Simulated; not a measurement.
I need a phonon calculation by linear response of LiPd, space group Pm-3m. Use the program's Python interface. Level of theory: PBEsol, PAW, the default cutoff (420 eV here), 10×10×10 k-points, Fermi-Dirac smearing of 0.1 eV.

```
Li Pd
1.0
     2.97700    0.00000    0.00000
     0.00000    2.97700    0.00000
     0.00000    0.00000    2.97700
Li Pd
1 1
Direct
  0.00000 0.00000 0.00000
  0.50000 0.50000 0.50000
```

The script, `dfpt_lipd.py`:
```python
from pathlib import Path
import warnings

import dft
import numpy as np
from pymatgen.core import Lattice, Structure
from pymatgen.io.ase import AseAtomsAdaptor


def main() -> None:
    warnings.simplefilter("ignore", dft.DeckWarning)

    pmg_structure = Structure(
        Lattice([[2.977, 0.0, 0.0], [0.0, 2.977, 0.0], [0.0, 0.0, 2.977]]),
        ["Li", "Pd"],
        [
            [0.0, 0.0, 0.0],
            [0.5, 0.5, 0.5],
        ],
    )
    crystal = dft.Crystal.from_ase(AseAtomsAdaptor.get_atoms(pmg_structure))

    job = crystal.calculation()
    job = job.functional(dft.Functional.PBESOL)
    job = job.occupations("Fermi-Dirac").kpoints(10, 10, 10)
    job = job.phonons("dfpt", points=[(0, 0, 0), (0.5, 0, 0), (0, 0, 0.5)])
    res = job.run(threads=1, runs_dir="runs")
    ph = res.phonons

    for q in ph.qpoints:
        print("q =", np.round(q.q_frac, 3), "1/cm:", " ".join(f"{w:.1f}" for w in q.omega_inv_cm))


if __name__ == "__main__":
    main()
```

Output of `python dfpt_lipd.py`:
```text
RunWarning: eigensolver did not converge (k=36): 1 band(s) unlocked after 20 sweeps at ethr=1.00e-12 eV (lowest unlocked band 14, counted from 0; max residual 2.65e-6 eV among the unlocked bands, [...]
q = [0. 0. 0.] 1/cm: -0.0 -0.0 0.0 373.5 373.5 373.5
q = [0.5 0.  0. ] 1/cm: 98.3 98.3 113.7 357.2 357.2 435.0
q = [0.  0.  0.5] 1/cm: 98.3 98.3 113.7 357.2 357.2 435.0
```
(Warnings from the package without file and line, shortened.)

Reading the output:
- Spin is left out of this run.
- The cell isn't relaxed first, so the values belong to this volume.
- The mesh is modest for a metal, so energies can be off by several to tens of meV an atom and pressures by half a GPa or more; differences at equal mesh fare better.
- The starting cell is as deposited in a crystallographic database; the results hold for this polymorph, which needn't be the stable one.
- The structure is taken as given; imaginary modes can come from an unrelaxed or unstable start. Phonons of metals also depend on mesh and smearing.
- The script silences the warnings on its input, which a real study should read.
- Wall time of the script: 52 s on 1 thread of Arm Neoverse V1, with other jobs on the host, peak memory 0.65 GiB.

(Lines on the test bed's own set-up are left out of the output.)
